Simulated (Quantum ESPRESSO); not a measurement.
ScAl:

```xyz
2
Lattice="3.3703 0.0000 0.0000 0.0000 3.3703 0.0000 0.0000 0.0000 3.3703" Properties=species:S:1:pos:R:3 pbc="T T T"
Sc    1.6852    1.6852    1.6852
Al    0.0000    0.0000    0.0000
```

The cell comes from a database or a generator and needn't be the stable form of this composition.

- Program: Quantum ESPRESSO 7.5
- Task: single point
- Functional: PBE
- Potentials or basis: SSSP 1.3 efficiency PBE
- Cutoff: 816 eV
- Density cutoff: 5987 eV
- k mesh: 8 × 8 × 8
- Occupations: fermi-dirac, width 0.05 eV
- Spin: no spin polarisation

On this cell: pressure 0.6 GPa; largest force zero by symmetry; band gap on the k mesh none (metal or under the smearing width).

The same run follows on a disturbed copy (atoms moved at random, drawn with an rms of 0.05 Å):

```xyz
2
Lattice="3.3703 0.0000 0.0000 0.0000 3.3703 0.0000 0.0000 0.0000 3.3703" Properties=species:S:1:pos:R:3 pbc="T T T"
Sc    1.7209    1.7063    1.6769
Al    0.0852   -0.0014   -0.0350
```

Q: What does the disturbed cell give?

A: The energy (extrapolated to zero smearing) moves by +4.6 meV/atom; pressure 0.7 GPa; largest force 0.302 eV/Å; band gap on the k mesh none (metal or under the smearing width).

Forces in eV/Å, atoms in the order of the input:
```
Sc   0.246 -0.112 -0.133
Al  -0.246  0.112  0.133
```

Stress tensor (GPa, compression positive):
```
 0.72 -0.06 -0.07
-0.06  0.75  0.03
-0.07  0.03  0.75
```

Timing: of two timed runs behind this (PBE single point; inputs of 2 atoms), the shorter took 15 s of wall time and the longer 69 s, on one thread of Arm Neoverse V1. Launch command: `OMP_NUM_THREADS=1 pw.x -in pw.in > pw.out`. The hosts were shared with other jobs.
